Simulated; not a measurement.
# Magnetovolume behaviour of CrPdO2 (R-3m)

The reference geometry is a structure from the Materials Project; nothing is relaxed.

The runs share PBE, 10×10×10 k mesh, Fermi–Dirac smearing of 0.05 eV. PAW means the program on its default frozen-core files; LAPW is all-electron LAPW. Site moments are integrated in spheres about the atoms, whose radii differ between the methods.

Input of the first run:

```yaml
crystal:
  lattice:
    - [1.4720562901, 0.8498920953, 6.0193976397]
    - [-1.4720562901, 0.8498920953, 6.0193976397]
    - [0.0, -1.6997841907, 6.0193976397]
  atoms:
    - { symbol: Cr, position: [0.5, 0.5, 0.5], spin: 3.0 }
    - { symbol: Pd, position: [0.0, 0.0, 0.0] }
    - { symbol: O, position: [0.88867409, 0.88867409, 0.88867409] }
    - { symbol: O, position: [0.11132591, 0.11132591, 0.11132591] }
magnetization:
  spin_polarized: true
kpoints:
  mp_grid: { grid: [10, 10, 10] }
scf:
  occupations: { method: fermi_dirac, width: 0.05 }
hamiltonian:
  xc: pbe
  pseudopotentials: { kind: paw }
output:
  forces: true
  stress: true
  eigenvalues: true
  populations: true
```

Command: `dft run input.yaml --threads 2 --pin off --max-ram 6144MiB --backend cpu --events-out ev --progress --plain --runs-dir out`

The input for «volume scaled by 0.95» by LAPW differs from it in these lines, output keys apart:

```diff
-    - [1.4720562901, 0.8498920953, 6.0193976397]
-    - [-1.4720562901, 0.8498920953, 6.0193976397]
-    - [0.0, -1.6997841907, 6.0193976397]
+    - [1.4471013625, 0.8354843612, 5.9173542376]
+    - [-1.4471013625, 0.8354843612, 5.9173542376]
+    - [0.0, -1.6709687224, 5.9173542376]
-  pseudopotentials: { kind: paw }
+  pseudopotentials: { kind: all_electron, lapw: { basis_error: 0.001 } }
```

The cell shown is scaled evenly to other volumes, and every spin-polarised run starts from the same moments.

The search for lower states is left at its default.

Q: Over V/V₀ from 0.72 to 1.18, do the moments collapse, and if so where?

A: The moments survive down to the smallest volume, V/V₀ = 0.72 at 143 GPa, where the largest is 1.82 μB.
| V/V₀ | Å³/atom | M PAW (μB/cell) | M LAPW (μB/cell) | largest site moment, PAW (μB) | P PAW (GPa) | P LAPW (GPa) | F − F(unpolarised), PAW (meV/atom) |
| --- | --- | --- | --- | --- | --- | --- | --- |
| 0.72 | 8.13 | 2.49 | 2.50 | 1.82 | 143.3 | 143.5 | -65 |
| 0.8 | 9.04 | 2.68 | – | 2.03 | 79.1 | – | -131 |
| 0.85 | 9.60 | 2.75 | – | 2.12 | 51.7 | – | -168 |
| 0.9 | 10.17 | 2.78 | 2.79 | 2.19 | 31.0 | 31.1 | -202 |
| 0.95 | 10.73 | 2.80 | 2.80 | 2.25 | 15.4 | 15.5 | -232 |
| 1 | 11.30 | 2.81 | 2.81 | 2.31 | 3.7 | 3.7 | -259 |
| 1.05 | 11.86 | 2.82 | – | 2.36 | -5.2 | – | -283 |
| 1.1 | 12.43 | 2.82 | – | 2.41 | -11.9 | – | -305 |
| 1.18 | 13.33 | 2.83 | – | 2.48 | -19.4 | – | -336 |

Q: How fast does the largest site moment change with volume about V₀?

A: d ln m/d ln V ≈ ln(2.361/2.253)/ln(1.05/0.95) = 0.47. The cell's moment hardly changes over this step, so the change is one of how the spin density is shared between this sphere and its surroundings.

Q: Fit a third-order Birch–Murnaghan equation to the PAW pressures of the magnetic runs between 0.85 and 1.11 V₀. What are the zero-pressure volume and bulk modulus, and what do the unpolarised runs give?

A: V = 11.51 Å³/atom (1.019 V₀), B = 187 GPa, B′ = 4.6, with a worst miss of 0.04 GPa. The unpolarised pressures, 41.6, 22.0, 7.3, -3.6, -11.8, -17.8 GPa at V/V₀ = 0.85, 0.9, 0.95, 1, 1.05, 1.1, give 11.09 Å³/atom and 205 GPa, so the moments change the volume by +3.8 %. Cell shape and inner coordinates are held, so these aren't the relaxed crystal's values unless symmetry fixes them.

 The magnetic state is the one that this cell and start allow. It needn't be the compound's measured order, which may need a larger cell or be absent.

Run times: 22 timed runs behind this (inputs of 4 atoms) took 2.4 s to 2.2 min of wall time each (median 11 s), on 2 threads of Arm Neoverse V2. The hosts were shared, so the times are rough. The program was a development build.
